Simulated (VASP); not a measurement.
The system is SiO2.

```
CELL_PARAMETERS angstrom
4.94479 0.00000 0.00000
-2.47240 4.28232 0.00000
0.00000 0.00000 5.43951
ATOMIC_POSITIONS crystal
Si 0.53075 0.00000 0.33333
Si 0.00000 0.53075 0.66667
Si 0.46925 0.46925 0.00000
O 0.41256 0.14393 0.11779
O 0.85607 0.26863 0.45113
O 0.73137 0.58744 0.78446
O 0.14393 0.41256 0.88221
O 0.26863 0.85607 0.54887
O 0.58744 0.73137 0.21554
```

Base run:

| Item | Value |
| --- | --- |
| Program | VASP 6.6.1 |
| Functional | PBEsol |
| Potentials or basis | VASP PAW PBE potentials, release 64 (Si, O) |
| Cutoff | 520 eV |
| k mesh | 6 × 6 × 4 |
| Occupations | gaussian, width 0.02 eV |
| Spin | no spin polarisation |

Its results: band gap on the k mesh 5.72 eV, indirect (least direct gap 6.03 eV).

Question: The run is repeated on the same cell with these changes: functional from PBEsol to r2SCAN. What comes out?

Answer: Band gap on the k mesh 6.49 eV, indirect (least direct gap 6.79 eV).

r2SCAN gives the wider gap, since meta-GGAs in the generalised Kohn-Sham scheme recover part of the derivative discontinuity.

Caveats: the cell was measured hot, at 923 K.

Not every run made on this cell is shown here.

Wall times with 9 atoms in the input: PBEsol band structure, 3.2 min; r2SCAN band structure, 16 min. They ran on one MPI rank of AMD EPYC 9R14 (Zen 4). Launch command: `mpirun -np 1 vasp_std > vasp.out`. The times give a sense of scale, and aren't a controlled comparison. The hosts were shared with other jobs.
